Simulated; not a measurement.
# CdAu (Pm-3m): reference runs

Aim: a first look at CdAu with PBE, on the cell as given and on a disturbed one.

Everything below comes from runs of the program. Logs are shortened: lines on timing, memory, paths and dates and some standing lists are left out, and cuts for length are marked.

### Step 1. The crystal as given

It takes space group Pm-3m (No. 221, cubic). The conventional cell has a = 3.320 Å, b = 3.320 Å, c = 3.320 Å, α = 90.00°, β = 90.00°, γ = 90.00°. Around Au (site symmetry m-3m) lie 8 Cd at 2.88 Å. Cd (site symmetry m-3m) is surrounded by 8 Au at 2.88 Å.

### Step 2. Single point, PBE

File input.yaml:

```yaml
crystal:
  lattice:
    - [3.32, 0.0, 0.0]
    - [0.0, 3.32, 0.0]
    - [0.0, 0.0, 3.32]
  atoms:
    - { symbol: Au, position: [0.0, 0.0, 0.0] }
    - { symbol: Cd, position: [0.5, 0.5, 0.5] }
kpoints:
  mp_grid: { grid: [8, 8, 8] }
scf:
  occupations: { method: fermi_dirac, width: 0.05 }
hamiltonian:
  xc: pbe
  pseudopotentials: { kind: all_electron, lapw: { basis_error: 0.001 } }
output:
  forces: true
  stress: true
  eigenvalues: true
  populations: true
```

Potentials or basis: all-electron LAPW, scalar-relativistic.

Run with:

```sh
dft run input.yaml --threads 1 --pin off --max-ram 3072MiB --backend cpu --events-out ev --progress --plain --runs-dir out
```

The program printed:

```text
Warning: RAYON_NUM_THREADS=1 ignored (pool sized by the plan → 1); use --threads N
Au: projections on atomic orbitals take those of the free atom 1s2 2s2 2p6 3s2 3p6 3d10 4s2 4p6 4d10 4f14 5s2 5p6 5d10 6s1, of charge +0.00 (hamiltonian.pseudopotentials.projection_atoms)
Cd: projections on atomic orbitals take those of the free atom 1s2 2s2 2p6 3s2 3p6 3d10 4s2 4p6 4d10 5s2, of charge +0.00 (hamiltonian.pseudopotentials.projection_atoms)
LAPW: plane waves up to 8.045 Å⁻¹, error target 1.0e-3 eV per atom; small_component_spin mean_spin; Cd in spheres of 1.429 Å, 20 of its electrons in bands, Dirac shells []; Au in spheres of 1.446 Å, 43 of its electrons in bands, Dirac shells [] (how accurate: hamiltonian.pseudopotentials.lapw.basis_error, Limitations)
Engine: dft, aarch64-unknown-linux-gnu
Pseudopotentials: kind: all_electron
Pseudopotential: Au, LAPW, valence charge 43, lapw/all_electron/scalar/gaussian/Au, Koelling and Harmon's equation, gaussian nucleus
Pseudopotential: Cd, LAPW, valence charge 20, lapw/all_electron/scalar/gaussian/Cd, Koelling and Harmon's equation, gaussian nucleus
Functional definition: PBE
  parameter kappa = 0.804
  parameter beta = 0.06672455060314922
  exchange = pbe_x(kappa = kappa, mu = beta*pi^2/3)
  correlation = pbe_c(beta = beta)
Crystal: 2 atoms, lattice volume = 36.594 Å³
Basis set: ecut = 246.55963992332968 eV, 341 PW (Γ), exchange–correlation at level 2
Bands: 38, of which v1, the nominal top of the filled ones, is band 32 counted from 1 (31 counted from 0)
Symmetry: 48 space group operations
Space group: Pm-3m (ITA 221), of the structure as read, at distance tolerance 3.3e-5 Å
k-points: 35 of 512
Non-local potential: Au, projectors of the file, none
Non-local potential: Cd, projectors of the file, none
Initial density: superposition of atomic densities (chi_scale 0.1, normalization cell, long waves kept (reshape's long-wave potential 0.00 eV rms))
Initial wavefunctions: plane waves of lowest kinetic energy (no species holds an atomic orbital)
Functional: x = pbe(κ = 0.804, μ = 0.2195149727645171), c = pbe(β = 0.06672455060314922)
iter 1 solved again at ethr=1.66e-4 eV; its pass at ethr=1.00e-1 eV (dr2=1.04e-1 eV) is discarded
SCF iter   1: F=—  HF=-669460.966457 eV  |F-HF|=—  |Δ(HF+E_count)|=         —  Δρ=2.06e-2  dr2=1.05e-1  ethr=1.66e-4  ⟨swp⟩=3.0  Hψ=8707  notcnv=0
preconditioner: auto → Resta (q_TF=auto, 2.987 Å⁻¹)  ε∞=5.2  [insulator: Δε(μ)=0.179 eV  Ē_g=14.349 eV  σ=0.050 eV  W_gap=0.71  n_scr=18 (ndim 8)  ℏωp=29.4 eV  f_vac=0.000  D(μ)=0.50/eV (n_scr^D=0)  ε∞_Penn≈5.2]
SCF iter   2: F=—  HF=-669460.707164 eV  |F-HF|=—  |Δ(HF+E_count)|=   2.59e-1  Δρ=1.01e-2  dr2=6.53e-2  ethr=1.66e-4  ⟨swp⟩=2.0  Hψ=4060  notcnv=0
SCF iter   3: F=—  HF=-669460.653356 eV  |F-HF|=—  |Δ(HF+E_count)|=   5.38e-2  Δρ=7.24e-3  dr2=2.26e-2  ethr=1.04e-4  ⟨swp⟩=2.0  Hψ=3956  notcnv=0
SCF iter   4: F=—  HF=-669460.650296 eV  |F-HF|=—  |Δ(HF+E_count)|=   3.06e-3  Δρ=3.77e-3  dr2=8.24e-3  ethr=3.59e-5  ⟨swp⟩=2.0  Hψ=3726  notcnv=0
SCF iter   5: F=—  HF=-669460.648406 eV  |F-HF|=—  |Δ(HF+E_count)|=   1.89e-3  Δρ=1.40e-3  dr2=1.08e-3  ethr=1.31e-5  ⟨swp⟩=2.0  Hψ=3805  notcnv=0
SCF iter   6: F=—  HF=-669460.648580 eV  |F-HF|=—  |Δ(HF+E_count)|=   1.74e-4  Δρ=5.72e-4  dr2=2.03e-4  ethr=1.72e-6  ⟨swp⟩=2.0  Hψ=3829  notcnv=0
iter 7 solved again at ethr=9.56e-9 eV; its pass at ethr=3.23e-7 eV (dr2=6.02e-6 eV) is discarded
SCF iter   7: F=—  HF=-669460.648504 eV  |F-HF|=—  |Δ(HF+E_count)|=   7.59e-5  Δρ=1.46e-4  dr2=6.02e-6  ethr=9.56e-9  ⟨swp⟩=2.0  Hψ=6539  notcnv=0
SCF iter   8: F=—  HF=-669460.648505 eV  |F-HF|=—  |Δ(HF+E_count)|=   1.03e-6  Δρ=3.90e-5  dr2=4.41e-7  ethr=9.56e-9  ⟨swp⟩=2.0  Hψ=3829  notcnv=0
SCF iter   9: F=-669460.648505 eV  HF=-669460.648505 eV  |F-HF|=3.03e-9  |Δ(HF+E_count)|=   7.40e-8  Δρ=5.89e-6  dr2=1.45e-8  ethr=7.00e-10  ⟨swp⟩=2.2  Hψ=3839  notcnv=0
SCF 1 converged in 9 iterations: F = -669460.648505 eV  dr2 = 1.45e-8
SCF converged after 9 iterations
Free energy (F): -669460.648505 eV
Harris-Foulkes:  -669460.648505 eV  (|F-HF|=3.03e-9)
Internal energy: -669460.645978 eV  (E = F + TS)
E sigma→0 (E₀):  -669460.647242 eV
Entropy (-TS):   -0.002527 eV (-1.264 meV/atom)
Fermi energy:    21.267693 eV
--- Per-component energies (eV) ---
  E_band       = -4287.276356
  E_kinetic    = 749000.502175
  E_xc         = -14125.714400
  E_electrostatic = -1404335.433754  (all electrons and nuclei)
  E_smearing   = -0.002527  (= −TS)
  E_closure    = 0.000000  (closes the sum)
  E_atoms      = -669456.359887  (free atoms, spherical and without spin; not in F)
  Σ components = -669460.648505   (vs F -669460.648505, Δ=0.00e0)
  Basis errors (estimates in eV, not in F): energy 2.7e-4 per atom: plane waves 2.4e-4 (1.2e-4 summed), levels above the bands 2.5e-99, relativity 4.8e-8, radial functions 2.3e-5, core shells 2.2e-7; eigenvalues (radial functions only) 4.8e-6; not estimated: angular momenta, meshes, grids; target (lapw.basis_error) 1.0e-3; muffin-tin radii Cd 1.429 Å, Au 1.446 Å
--- Forces (eV/Å), atoms counted from 1 ---
  atom   1  Au    -0.00000000    -0.00000000     0.00000000
  atom   2  Cd    -0.00000000     0.00000000     0.00000000
  max |Σ_I F_I| component: 5.78e-30 eV/Å
--- Stress (GPa, compression-positive) ---
        6.698650      -0.000000       0.000000
       -0.000000       6.698650       0.000000
        0.000000       0.000000       6.698650
  P = ⅓ Tr σ = 6.6986 GPa (66.986 kbar)
--- Band table (eV; the first three rows and the last of 35) ---
  k-point 0: bands = ["-301.8882", "-301.8882", "-301.8882", "-301.8733", "-301.8733", "-84.5862", "-81.5871", "-57.6397", "-57.6290", "-57.6290", "-57.6290", "-57.6206", "-57.6206", "-57.6206", "-42.6407", "-42.6407", "-42.6407", "-36.0199", "-36.0199", "-36.0199", "11.5453", "11.7801", "11.7801", "12.5373", "12.5373", "12.5373", "16.2974", "16.2974", "17.6311", "17.6311", "17.6311", "26.1079", "26.1079", "26.1079", "29.5992", "33.2107", "33.2107", "37.0882"]
  k-point 1: bands = ["-301.8882", "-301.8882", "-301.8882", "-301.8733", "-301.8733", "-84.5861", "-81.5871", "-57.6397", "-57.6290", "-57.6290", "-57.6290", "-57.6206", "-57.6206", "-57.6206", "-42.6419", "-42.6405", "-42.6405", "-36.0229", "-36.0198", "-36.0198", "11.7836", "11.8198", "11.8857", "12.5204", "12.5204", "12.5590", "16.2513", "16.3661", "17.4614", "17.4614", "17.5974", "24.3786", "26.6065", "26.6065", "30.5645", "33.1004", "34.2547", "36.7384"]
  k-point 2: bands = ["-301.8882", "-301.8882", "-301.8882", "-301.8733", "-301.8733", "-84.5860", "-81.5870", "-57.6397", "-57.6290", "-57.6290", "-57.6290", "-57.6206", "-57.6205", "-57.6205", "-42.6448", "-42.6403", "-42.6403", "-36.0302", "-36.0194", "-36.0194", "11.9194", "12.0426", "12.4806", "12.4806", "12.5823", "12.6125", "16.1356", "16.5267", "17.0930", "17.0930", "17.5150", "21.7731", "27.9540", "27.9540", "31.0876", "32.8190", "36.1661", "36.4802"]
  k-point 34: bands = ["-301.8882", "-301.8882", "-301.8882", "-301.8733", "-301.8733", "-84.5850", "-81.5861", "-57.6397", "-57.6290", "-57.6290", "-57.6290", "-57.6206", "-57.6206", "-57.6206", "-42.6476", "-42.6476", "-42.6476", "-36.0372", "-36.0372", "-36.0372", "12.0576", "12.0576", "12.0576", "12.9820", "12.9820", "15.5016", "15.5016", "15.5016", "18.0668", "18.0668", "23.2558", "23.6024", "25.2488", "25.2488", "25.2488", "26.6889", "26.6889", "26.6889"]
--- Löwdin populations: 2 sites ---
  site symbol       q [e]
     0     Au     79.1868
     1     Cd     47.2015
  spilling = 0.004817 (of n_electrons = 127.000000)
```

populations.tsv:

```text
# site	symbol	l	j	q
# orbitals = lowdin
# n_electrons = 127.000000
# spilling = 0.004817
# projection_atom_Au: 1s2 2s2 2p6 3s2 3p6 3d10 4s2 4p6 4d10 4f14 5s2 5p6 5d10 6s1
# projection_atom_Cd: 1s2 2s2 2p6 3s2 3p6 3d10 4s2 4p6 4d10 5s2
0	Au	0_1S	-	2.000000
0	Au	0_2S	-	1.999998
0	Au	0_3S	-	1.999971
0	Au	0_4S	-	1.999716
0	Au	0_5S	-	1.995874
0	Au	0_6S	-	1.375320
0	Au	1_2P	-	6.000000
0	Au	1_3P	-	6.000000
0	Au	1_4P	-	5.999992
0	Au	1_5P	-	5.999016
0	Au	2_3D	-	10.000000
0	Au	2_4D	-	9.999998
0	Au	2_5D	-	9.816875
0	Au	3_4F	-	13.999998
1	Cd	0_1S	-	2.000000
1	Cd	0_2S	-	1.999983
1	Cd	0_3S	-	1.999736
1	Cd	0_4S	-	1.995705
1	Cd	0_5S	-	1.235598
1	Cd	1_2P	-	6.000000
1	Cd	1_3P	-	5.999997
1	Cd	1_4P	-	5.999557
1	Cd	2_3D	-	10.000000
1	Cd	2_4D	-	9.970927
```

Wall time 13 s (1 thread of Arm Neoverse V2, shared host); peak memory 0.34 GiB.

What came out:

```yaml
Free_energy: -669460.6485 eV
Pressure: 6.7 GPa
Band_gap_on_the_k_mesh: none (metal or under the smearing width)
```

### Step 3. Single point, PBE (atoms moved at random, drawn with an rms of 0.05 Å)

Edit input.yaml of step 2 so:

```diff
@@ -6,4 +6,4 @@
   atoms:
-    - { symbol: Au, position: [0.0, 0.0, 0.0] }
-    - { symbol: Cd, position: [0.5, 0.5, 0.5] }
+    - { symbol: Au, position: [0.015396, -0.003457, 0.000793] }
+    - { symbol: Cd, position: [0.516291, 0.515007, 0.499575] }
 kpoints:
```

Potentials or basis: all-electron LAPW, scalar-relativistic.

Run with:

```sh
dft run input.yaml --threads 1 --pin off --max-ram 3072MiB --backend cpu --events-out ev --progress --plain --runs-dir out
```

The program printed:

```text
Warning: RAYON_NUM_THREADS=1 ignored (pool sized by the plan → 1); use --threads N
Au: projections on atomic orbitals take those of the free atom 1s2 2s2 2p6 3s2 3p6 3d10 4s2 4p6 4d10 4f14 5s2 5p6 5d10 6s1, of charge +0.00 (hamiltonian.pseudopotentials.projection_atoms)
Cd: projections on atomic orbitals take those of the free atom 1s2 2s2 2p6 3s2 3p6 3d10 4s2 4p6 4d10 5s2, of charge +0.00 (hamiltonian.pseudopotentials.projection_atoms)
LAPW: plane waves up to 8.174 Å⁻¹, error target 1.0e-3 eV per atom; small_component_spin mean_spin; Cd in spheres of 1.410 Å, 20 of its electrons in bands, Dirac shells []; Au in spheres of 1.426 Å, 43 of its electrons in bands, Dirac shells [] (how accurate: hamiltonian.pseudopotentials.lapw.basis_error, Limitations)
[... 9 set-up lines as earlier in the session ...]
[... 41 lines left out ...]
--- Forces (eV/Å), atoms counted from 1 ---
  atom   1  Au     0.01339834     0.27135018    -0.01823323
  atom   2  Cd    -0.01339792    -0.27134117     0.01823264
  max |Σ_I F_I| component: 9.01e-6 eV/Å
--- Stress (GPa, compression-positive) ---
        6.930143       0.016336      -0.001089
        0.016336       6.763676      -0.022225
       -0.001089      -0.022225       6.929806
  P = ⅓ Tr σ = 6.8745 GPa (68.745 kbar)
--- Band table (eV; the first three rows and the last of 260) ---
  k-point 0: bands = ["-301.8890", "-301.8889", "-301.8889", "-301.8741", "-301.8740", "-84.5872", "-81.5877", "-57.6404", "-57.6298", "-57.6298", "-57.6297", "-57.6214", "-57.6214", "-57.6213", "-42.6414", "-42.6414", "-42.6412", "-36.0215", "-36.0215", "-36.0206", "11.5446", "11.7761", "11.7805", "12.5325", "12.5372", "12.5372", "16.2904", "16.2979", "17.6269", "17.6269", "17.6308", "26.1094", "26.1095", "26.1280", "29.5933", "33.1959", "33.2081", "37.0987"]
  k-point 1: bands = ["-301.8890", "-301.8889", "-301.8889", "-301.8741", "-301.8740", "-84.5872", "-81.5876", "-57.6404", "-57.6298", "-57.6298", "-57.6297", "-57.6214", "-57.6214", "-57.6213", "-42.6426", "-42.6412", "-42.6411", "-36.0245", "-36.0213", "-36.0204", "11.7831", "11.8185", "11.8826", "12.5156", "12.5203", "12.5583", "16.2463", "16.3645", "17.4601", "17.4612", "17.5944", "24.3794", "26.6082", "26.6234", "30.5549", "33.0886", "34.2542", "36.7479"]
  k-point 2: bands = ["-301.8890", "-301.8889", "-301.8889", "-301.8741", "-301.8740", "-84.5870", "-81.5875", "-57.6404", "-57.6298", "-57.6298", "-57.6297", "-57.6214", "-57.6214", "-57.6213", "-42.6454", "-42.6410", "-42.6408", "-36.0318", "-36.0210", "-36.0201", "11.9165", "12.0411", "12.4745", "12.4759", "12.5857", "12.6103", "16.1324", "16.5237", "17.0931", "17.0976", "17.5147", "21.7736", "27.9562", "27.9604", "31.0765", "32.8068", "36.1669", "36.4813"]
  k-point 259: bands = ["-301.8890", "-301.8889", "-301.8889", "-301.8741", "-301.8740", "-84.5861", "-81.5867", "-57.6404", "-57.6298", "-57.6298", "-57.6297", "-57.6214", "-57.6214", "-57.6213", "-42.6483", "-42.6483", "-42.6481", "-36.0388", "-36.0388", "-36.0379", "12.0543", "12.0568", "12.0568", "12.9809", "12.9810", "15.4960", "15.5013", "15.5013", "18.0641", "18.0651", "23.2596", "23.6025", "25.2160", "25.2163", "25.2502", "26.6962", "26.7246", "26.7253"]
--- Löwdin populations: 2 sites ---
  site symbol       q [e]
     0     Au     79.1870
     1     Cd     47.2016
  spilling = 0.004814 (of n_electrons = 127.000000)
```

populations.tsv:

```text
# site	symbol	l	j	q
# orbitals = lowdin
# n_electrons = 127.000000
# spilling = 0.004814
# projection_atom_Au: 1s2 2s2 2p6 3s2 3p6 3d10 4s2 4p6 4d10 4f14 5s2 5p6 5d10 6s1
# projection_atom_Cd: 1s2 2s2 2p6 3s2 3p6 3d10 4s2 4p6 4d10 5s2
0	Au	0_1S	-	2.000000
0	Au	0_2S	-	1.999998
0	Au	0_3S	-	1.999971
0	Au	0_4S	-	1.999714
0	Au	0_5S	-	1.995859
0	Au	0_6S	-	1.375522
0	Au	1_2P	-	6.000000
0	Au	1_3P	-	6.000000
0	Au	1_4P	-	5.999992
0	Au	1_5P	-	5.999008
0	Au	2_3D	-	10.000000
0	Au	2_4D	-	9.999998
0	Au	2_5D	-	9.816933
0	Au	3_4F	-	13.999997
1	Cd	0_1S	-	2.000000
1	Cd	0_2S	-	1.999983
1	Cd	0_3S	-	1.999734
1	Cd	0_4S	-	1.995689
1	Cd	0_5S	-	1.235735
1	Cd	1_2P	-	6.000000
1	Cd	1_3P	-	5.999997
1	Cd	1_4P	-	5.999552
1	Cd	2_3D	-	10.000000
1	Cd	2_4D	-	9.970882
```

Run time: 2.4 min. Hardware: 1 thread of Arm Neoverse V2, shared host; peak memory 0.85 GiB.

Results:

```
Free energy            : -669460.6402 eV
Pressure               : 6.9 GPa
Largest force          : 0.272 eV/Å
Band gap on the k mesh : none (metal or under the smearing width)
```

Forces in eV/Å, atoms in the order of the input:
```
Au   0.013  0.271 -0.018
Cd  -0.013 -0.271  0.018
```

Levels at points of the mesh, in eV from the Fermi level:
| k point | band 29 | band 30 | band 31 | band 32 | band 33 | band 34 | band 35 | band 36 |
| --- | --- | --- | --- | --- | --- | --- | --- | --- |
| (0.00, 0.00, 0.00) | -3.64 | -3.64 | -3.64 | 4.84 | 4.84 | 4.86 | 8.32 | 11.93 |
| (0.00, 0.00, -0.50) | -4.62 | -4.60 | -3.87 | -2.62 | 10.52 | 10.65 | 10.80 | 11.00 |
| (0.00, -0.50, 0.00) | -4.63 | -4.63 | -3.87 | -2.61 | 10.59 | 10.59 | 10.82 | 11.13 |
| (0.00, -0.50, -0.50) | -3.82 | -3.24 | -1.65 | -1.64 | 0.50 | 2.52 | 11.10 | 11.34 |
| (-0.50, 0.00, 0.00) | -4.62 | -4.60 | -3.87 | -2.62 | 10.52 | 10.65 | 10.80 | 11.00 |
| (-0.50, 0.00, -0.50) | -3.83 | -3.24 | -1.64 | -1.64 | 0.50 | 2.52 | 11.11 | 11.35 |
| (-0.50, -0.50, 0.00) | -3.82 | -3.24 | -1.65 | -1.64 | 0.50 | 2.52 | 11.10 | 11.34 |
| (-0.50, -0.50, -0.50) | -3.20 | -3.20 | 1.99 | 2.33 | 3.95 | 3.95 | 3.98 | 5.43 |

The run has no spin-orbit coupling, so splittings on Au are missing.
